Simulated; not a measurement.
**TaRu: relaxation of cell and atoms with RPBE+D3(BJ)**

TaRu:

```
CELL_PARAMETERS angstrom
3.05300 0.00000 0.00000
0.00000 3.05300 0.00000
0.00000 0.00000 3.38900
ATOMIC_POSITIONS crystal
Ta 0.50000 0.50000 0.50000
Ru 0.00000 0.00000 0.00000
```

* Program: an electronic-structure code
* Task: relaxation of cell and atoms
* Functional: RPBE
* Dispersion: D3(BJ)
* Potentials or basis: all-electron LAPW, scalar-relativistic
* Basis error allowed: 0.001 eV/atom
* k mesh: 9 × 9 × 8
* Occupations: methfessel-paxton, width 0.1 eV
* Spin: no spin polarisation

```yaml
Relaxed_volume: 13.86 Å³/atom
Relaxed_cell: a = 2.935 Å, b = 2.935 Å, c = 3.220 Å, α = 90.00°, β = 90.00°, γ = 90.00°
Space_group_after_relaxing_to_0.05_Å: P4/mmm (No. 123)
Energy_gained_by_relaxing: 242.3 meV/atom
Ionic_steps: 6
Pressure_after_relaxing: 0.0 GPa
```

The path:
```
step  energy change (eV)  largest force (eV/Å)  volume (Å³)
   1              0.0000                0.0000        31.59
   2             -0.4695                0.0000        27.17
   3             -0.4838                0.0000        27.83
   4             -0.4845                0.0000        27.73
   5             -0.4845                0.0000        27.73
   6             -0.4845                0.0000        27.73
```

Final structure:
```xyz
2
Lattice="2.9345 0.0000 0.0000 0.0000 2.9345 0.0000 0.0000 0.0000 3.2195" Properties=species:S:1:pos:R:3 pbc="T T T"
Ta    1.4673    1.4673    1.6098
Ru    0.0000    0.0000    0.0000
```

Run time: 2.9 min on 1 thread of Arm Neoverse V1, on a shared host, peak memory 0.5 GiB.

Caveat: the volume moved by -12 % from the deposited cell, more than functionals usually miss. The run has no spin-orbit coupling, so splittings on Ta are missing.
